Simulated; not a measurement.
## Compressing TiPd

Level of theory: DFT PBE, scalar-relativistic, plane waves, PAW. Settings: 420 eV cutoff, 14×14×12 k-mesh, Gaussian smearing of 0.10 eV, no spin polarisation.

Starting point, cell and atoms relaxed:

```
Ti Pd
1.0
     2.84150    0.00000    0.00000
     0.00000    2.84150    0.00000
     0.00000    0.00000    3.86701
Ti Pd
1 1
Direct
  0.00000 0.00000 0.00000
  0.50000 0.50000 0.50000
```

Cell and atoms are relaxed at each pressure within the symmetry of the start, at zero temperature, so transitions that lower the symmetry aren't seen. The k-mesh given is that at zero pressure and may differ at others. a, b and c are the lengths of the cell vectors above.

```csv
P (GPa),V (Å³/atom),V/V0,a (Å),b (Å),c (Å)
-3,15.93,1.021,2.864,2.864,3.884
0,15.61,1.000,2.841,2.841,3.867
3,15.33,0.982,2.821,2.821,3.852
8,14.90,0.954,2.789,2.789,3.830
15,14.40,0.922,2.752,2.752,3.801
30,13.56,0.869,2.693,2.693,3.740
60,12.40,0.794,2.607,2.607,3.650
```

**Question.** What bulk modulus and pressure derivative fit these points?

**Answer.** A third-order Birch–Murnaghan fit gives B0 = 155 GPa and B0' = 4.5.

**Question.** Which cell vector or vectors give way most up to 60 GPa?

**Answer.** a and b: the changes are a -8.3 %, b -8.3 %, c -5.6 %.

Cost: 7 of the runs behind this (inputs of 2 atoms) took 30 to 57 s of wall time each (median 36 s), on one thread (processor not recorded). Of these: PBE cell relaxation, 54 s. The program was a development build.
